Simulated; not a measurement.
Debugging a dielectric-dependent hybrid calculation of BN, space group P1 (Python API).

`run_ddh.py`:
```python
"""A hybrid whose exact exchange is one over the dielectric constant of BN."""

import dft as az
import numpy as np

config = {
    "ecut": 420,
    "kgrid": (6, 6, 4),
    "smearing": "fixed",
}


def count_gap(report):
    # lowest empty less highest filled band, counting bands; zero where they overlap
    return max(report.get("gap_by_band_count_ev") or 0.0, 0.0)

vectors = np.array([
    [2.508041, 0.0, 0.0],
    [-1.246711, 2.176231, 0.0],
    [-0.630665, -1.088116, 3.02254],
])
system = (
    az.Lattice.of(vectors)
    .atom("B", (0.979643, 0.983499, 0.001806))
    .atom("N", (0.668506, 0.332385, 0.984999))
)

calc = (
    system.calculation()
    .basis(config["ecut"])
    .kpoints(*config["kgrid"])
    .relax()
    .elastic("clamped_ion")
    .occupations(config["smearing"])
    .band_table()
)
semilocal = calc.functional("pbesol").run(threads=1, pin="off").report
hybrid = calc.functional(exchange="pbesol", correlation="pbesol", exact_fraction="inverse_dielectric").run(threads=1, pin="off").report
alpha = hybrid["hybrid"]["exact_exchange_fraction"]
print(f"fraction of exact exchange {alpha:.4f}, so eps_inf = {1 / alpha:.2f}")
print(f"gap by band count: {count_gap(semilocal):.3f} eV semilocal, {count_gap(hybrid):.3f} eV hybrid")
```

```console
$ python run_ddh.py
Traceback (most recent call last):
  File "run_ddh.py", line 33, in <module>
    .elastic("clamped_ion")
     ~~~~~~~^^^^^^^^^^^^^^^
  ...
dft.errors.InputError: .elastic: this is already a relax run, and a run has one kind. Branch from the calculation before .relax(…) to get a elastic run with the same settings
```
(Library frames cut from the traceback.)

Why does it end like this?

The fault: two kinds of run are asked of one calculation. The correction:

```diff
--- before
+++ after
@@ -31,4 +31,2 @@
     .kpoints(*config["kgrid"])
-    .relax()
-    .elastic("clamped_ion")
     .occupations(config["smearing"])
```

After the fix:

Output of `python run_ddh.py`:
```text
fraction of exact exchange 0.2195, so eps_inf = 4.56
gap by band count: 2.868 eV semilocal, 4.550 eV hybrid
```

Energy and stress may still move on a finer k-point mesh. Averages over directions belong to no single polarisation, least of all in layered crystals. This cell is a computed structure, which may not be the phase found in nature. Levels are Kohn-Sham eigenvalues on this mesh. The gaps are those of a coarse mesh; the run finds the dielectric constant of the semilocal functional on meshes of its own. Run time: 34 s on 1 thread of Arm Neoverse V1, with other jobs on the host, peak memory 0.67 GiB.
